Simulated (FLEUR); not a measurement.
# TaS2 (P-3m1) in FLEUR: notebook, part 2 of 2

FLEUR MaX-R8.1 (later development tree).

### 3 Equation of state, PBEsol, 17.85 Å³/atom (volume scaled by 0.94)

Changes to inp.xml since step 2:

```diff
@@ -6,3 +6,3 @@
    <calculationSetup>
-      <cutoffs Kmax="5.54" Gmax="17.2" GmaxXC="17.2" numbands="0"/>
+      <cutoffs Kmax="5.7" Gmax="17.7" GmaxXC="17.7" numbands="0"/>
       <scfLoop itmax="60" minDistance="0.00001" maxIterBroyd="15" imix="Anderson" alpha="0.05" precondParam="0.0" spinf="2.0" sdNocoIR="T"/>
@@ -24,3 +24,3 @@
       <xi:include xmlns:xi="http://www.w3.org/2001/XInclude" href="sym.xml"> </xi:include>
-      <bulkLattice scale="1.0">
+      <bulkLattice scale="0.9795861087">
          <bravaisMatrix>
@@ -34,3 +34,3 @@
       <species name="Tantalum (Ta)" element="Ta" atomicNumber="73">
-         <mtSphere radius="2.48" gridPoints="819" logIncrement="0.016"/>
+         <mtSphere radius="2.4" gridPoints="819" logIncrement="0.016"/>
          <atomicCutoffs lmax="10" lnonsphr="8"/>
@@ -49,3 +49,3 @@
       <species name="Sulfur (S)" element="S" atomicNumber="16">
-         <mtSphere radius="1.77" gridPoints="585" logIncrement="0.02"/>
+         <mtSphere radius="1.72" gridPoints="585" logIncrement="0.02"/>
          <atomicCutoffs lmax="8" lnonsphr="6"/>
```

Potentials or basis: all-electron, FLAPW.

The run is started by

```
inpgen -f crystal.txt -profile fastHighL
# inp.xml edited to the form shown
fleur_MPI
```

Wall time 7 min (1 thread of Arm Neoverse V2, shared host); peak memory 0.13 GiB.

The run converged. Its results:

```
Free energy                                           : -446776.2124 eV
Band gap on the k mesh                                : none (metal or under the smearing width)
Valence electrons inside the program's atomic spheres : Ta 24.69; S 2.97 (radii Ta 2.4, S 1.72 bohr)
```

Caveat: this functional lacks dispersion, which binds the layers, so the pressure and a relaxed spacing across them are unreliable.

### 4 Equation of state, PBEsol, 18.23 Å³/atom (volume scaled by 0.96)

Changes to inp.xml since step 3:

```diff
@@ -24,3 +24,3 @@
       <xi:include xmlns:xi="http://www.w3.org/2001/XInclude" href="sym.xml"> </xi:include>
-      <bulkLattice scale="0.9795861087">
+      <bulkLattice scale="0.9864848297">
          <bravaisMatrix>
```

The run is started by

```
inpgen -f crystal.txt -profile fastHighL
# inp.xml edited to the form shown
fleur_MPI
```

It took 7.5 min on 1 thread of Arm Neoverse V2, shared host; peak memory 0.13 GiB.

The run converged. Its results:

| Item | Value |
| --- | --- |
| Free energy | -446776.3044 eV |
| Band gap on the k mesh | none (metal or under the smearing width) |
| Valence electrons inside the program's atomic spheres | Ta 24.64; S 2.96 (radii Ta 2.4, S 1.72 bohr) |

Caveat: this functional lacks dispersion, which binds the layers, so the pressure and a relaxed spacing across them are unreliable.

### 5 Equation of state, PBEsol, 18.98 Å³/atom

Changes to inp.xml since step 4:

```diff
@@ -24,3 +24,3 @@
       <xi:include xmlns:xi="http://www.w3.org/2001/XInclude" href="sym.xml"> </xi:include>
-      <bulkLattice scale="0.9864848297">
+      <bulkLattice scale="1.0000000000">
          <bravaisMatrix>
```

The run is started by

```
inpgen -f crystal.txt -profile fastHighL
# inp.xml edited to the form shown
fleur_MPI
```

Wall time 8.9 min (1 thread of Arm Neoverse V2, shared host); peak memory 0.13 GiB.

Results (log left out):

```
Free energy                                           : -446776.4130 eV
Band gap on the k mesh                                : none (metal or under the smearing width)
Valence electrons inside the program's atomic spheres : Ta 24.55; S 2.94 (radii Ta 2.4, S 1.72 bohr)
```

Caveat: this functional lacks dispersion, which binds the layers, so the pressure and a relaxed spacing across them are unreliable.

### 6 Equation of state, PBEsol, 19.74 Å³/atom (volume scaled by 1.04)

Changes to inp.xml since step 5:

```diff
@@ -24,3 +24,3 @@
       <xi:include xmlns:xi="http://www.w3.org/2001/XInclude" href="sym.xml"> </xi:include>
-      <bulkLattice scale="1.0000000000">
+      <bulkLattice scale="1.0131594038">
          <bravaisMatrix>
```

Potentials or basis: all-electron, FLAPW.

The run is started by

```
inpgen -f crystal.txt -profile fastHighL
# inp.xml edited to the form shown
fleur_MPI
```

Run time: 9.7 min. Hardware: 1 thread of Arm Neoverse V2, shared host; peak memory 0.14 GiB.

It converged, with:

* Free energy: -446776.4363 eV
* Band gap on the k mesh: none (metal or under the smearing width)
* Valence electrons inside the program's atomic spheres: Ta 24.47; S 2.92 (radii Ta 2.4, S 1.72 bohr)

Caveat: this functional lacks dispersion, which binds the layers, so the pressure and a relaxed spacing across them are unreliable.

### 7 Equation of state, PBEsol, 20.12 Å³/atom (volume scaled by 1.06)

Changes to inp.xml since step 6:

```diff
@@ -24,3 +24,3 @@
       <xi:include xmlns:xi="http://www.w3.org/2001/XInclude" href="sym.xml"> </xi:include>
-      <bulkLattice scale="1.0131594038">
+      <bulkLattice scale="1.0196128224">
          <bravaisMatrix>
```

The run is started by

```
inpgen -f crystal.txt -profile fastHighL
# inp.xml edited to the form shown
fleur_MPI
```

Wall time 11 min (1 thread of Arm Neoverse V2, shared host); peak memory 0.14 GiB.

The run converged. Its results:

```yaml
Free_energy: -446776.4210 eV
Band_gap_on_the_k_mesh: none (metal or under the smearing width)
Valence_electrons_inside_the_program's_atomic_spheres: Ta 24.44; S 2.91 (radii Ta 2.4, S 1.72 bohr)
```

Caveat: this functional lacks dispersion, which binds the layers, so the pressure and a relaxed spacing across them are unreliable.

### 8 Equation of state, PBEsol

This step only gathers the single runs of the series.

What came out:

```yaml
Equilibrium_volume: 19.60 Å³/atom
Bulk_modulus_at_fixed_shape_and_positions: 131 GPa
Pressure_derivative_of_the_bulk_modulus: "4.1 (rough: it moves with the points fitted)"
```

Energy against volume, from the lowest point:
| volume (Å³/atom) | energy (meV/atom) |
| --- | --- |
| 17.845 | 74.65 |
| 18.225 | 43.99 |
| 18.984 | 7.80 |
| 19.744 | 0.00 |
| 20.123 | 5.10 |

Caveat: the cell was scaled at fixed shape and fractional positions, which overstates the stiffness of a crystal with free parameters, most of all of layers and chains; this functional lacks dispersion, which binds the layers, so the pressure and a relaxed spacing across them are unreliable. Spin-orbit coupling is left out, which matters for the levels of Ta.

### 9 Band structure, PBEsol, spin-orbit coupling, no magnetisation

Changes to inp.xml since step 7:

```diff
@@ -6,3 +6,3 @@
    <calculationSetup>
-      <cutoffs Kmax="5.7" Gmax="17.7" GmaxXC="17.7" numbands="0"/>
+      <cutoffs Kmax="5.54" Gmax="17.2" GmaxXC="17.2" numbands="150"/>
       <scfLoop itmax="60" minDistance="0.00001" maxIterBroyd="15" imix="Anderson" alpha="0.05" precondParam="0.0" spinf="2.0" sdNocoIR="T"/>
@@ -11,3 +11,3 @@
       <magnetism jspins="1"/>
-      <soc l_soc="F" theta="0.0" phi="0.0" spav="F"/>
+      <soc l_soc="T" theta="0.0" phi="0.0" spav="F"/>
       <expertModes spex="0" secvar="F"/>
@@ -24,3 +24,3 @@
       <xi:include xmlns:xi="http://www.w3.org/2001/XInclude" href="sym.xml"> </xi:include>
-      <bulkLattice scale="1.0196128224">
+      <bulkLattice scale="1.0">
          <bravaisMatrix>
@@ -34,3 +34,3 @@
       <species name="Tantalum (Ta)" element="Ta" atomicNumber="73">
-         <mtSphere radius="2.4" gridPoints="819" logIncrement="0.016"/>
+         <mtSphere radius="2.48" gridPoints="819" logIncrement="0.016"/>
          <atomicCutoffs lmax="10" lnonsphr="8"/>
@@ -49,3 +49,3 @@
       <species name="Sulfur (S)" element="S" atomicNumber="16">
-         <mtSphere radius="1.72" gridPoints="585" logIncrement="0.02"/>
+         <mtSphere radius="1.77" gridPoints="585" logIncrement="0.02"/>
          <atomicCutoffs lmax="8" lnonsphr="6"/>
```

The input, crystal.txt:

```
TaS2
&input cartesian=F /
3.3500000000  0.0000000000  0.0000000000
-1.6750000000  2.9011851027  0.0000000000
0.0000000000  0.0000000000  5.8600000000
1.8897261246
1.0 1.0 1.0

3
73 0.0000000000  0.0000000000  0.0000000000
16 0.6666666667  0.3333333333  0.7500000000
16 0.3333333333  0.6666666667  0.2500000000

&soc 0.0 0.0 /
&kpt div1=7 div2=7 div3=4 gamma=T /
```

Changes to inp.xml (bands) since step 2:

```diff
@@ -6,3 +6,3 @@
    <calculationSetup>
-      <cutoffs Kmax="5.54" Gmax="17.2" GmaxXC="17.2" numbands="0"/>
+      <cutoffs Kmax="5.54" Gmax="17.2" GmaxXC="17.2" numbands="150"/>
       <scfLoop itmax="60" minDistance="0.00001" maxIterBroyd="15" imix="Anderson" alpha="0.05" precondParam="0.0" spinf="2.0" sdNocoIR="T"/>
@@ -11,3 +11,3 @@
       <magnetism jspins="1"/>
-      <soc l_soc="F" theta="0.0" phi="0.0" spav="F"/>
+      <soc l_soc="T" theta="0.0" phi="0.0" spav="F"/>
       <expertModes spex="0" secvar="F"/>
```

Potentials or basis: all-electron, FLAPW.

The run is started by

```
inpgen -f crystal.txt -profile fastHighL
# inp.xml edited to the form shown
fleur_MPI
fleur_MPI   # second run, on inp.xml (bands)
```

Run time: 11 min. Hardware: 1 thread of Arm Neoverse V2, shared host; peak memory 0.31 GiB.

Results (log left out):

- Free energy: -446777.1814 eV
- Band gap along the path: none (metal or under the smearing width)
- Valence electrons inside the program's atomic spheres: Ta 24.85; S 3.13 (radii Ta 2.48, S 1.77 bohr)

Levels at the corners of the path, in eV from the Fermi level:
| point | band 36 | band 37 | band 38 | band 39 | band 40 | band 41 |
| --- | --- | --- | --- | --- | --- | --- |
| Γ | -0.81 | -0.68 | -0.68 | -0.11 | -0.11 | 0.01 |
| M | -3.45 | -2.21 | -2.21 | -0.82 | -0.82 | 2.37 |
| K | -3.77 | -3.13 | -3.13 | 1.11 | 1.11 | 1.99 |
| Γ | -0.81 | -0.68 | -0.68 | -0.11 | -0.11 | 0.01 |
| A | -0.96 | -0.82 | -0.82 | -0.05 | -0.05 | -0.02 |
| L | -2.26 | -1.89 | -1.89 | -1.28 | -1.28 | 2.37 |
| H | -3.53 | -3.52 | -3.52 | 1.17 | 1.17 | 1.32 |
| A | -0.96 | -0.82 | -0.82 | -0.05 | -0.05 | -0.02 |
| L | -2.26 | -1.89 | -1.89 | -1.28 | -1.28 | 2.37 |
| M | -3.45 | -2.21 | -2.21 | -0.82 | -0.82 | 2.37 |
| K | -3.77 | -3.13 | -3.13 | 1.11 | 1.11 | 1.99 |
| H | -3.53 | -3.52 | -3.52 | 1.17 | 1.17 | 1.32 |

Core levels (eV from the Fermi level):
```csv
atom,levels
1 Ta,"1s1/2 -67250.8, 2s1/2 -11543.8, 2p1/2 -11032.1, 2p3/2 -9762.5, 3s1/2 -2641.0, 3p1/2 -2413.8, 3p3/2 -2140.5, 4s1/2 -534.9, 3d3/2 -1756.8, 3d5/2 -1697.3, 4p1/2 -441.2, 4p3/2 -378.2, 4d3/2 -224.4, 4d5/2 -212.8"
2 S,"1s1/2 -2395.6, 2s1/2 -205.5, 2p1/2 -151.3, 2p3/2 -150.1"
3 S,"1s1/2 -2395.6, 2s1/2 -205.5, 2p1/2 -151.3, 2p3/2 -150.1"
```

Caveat: spin-orbit coupling is added in second variation on a limited number of bands; this functional lacks dispersion, which binds the layers, so the pressure and a relaxed spacing across them are unreliable.
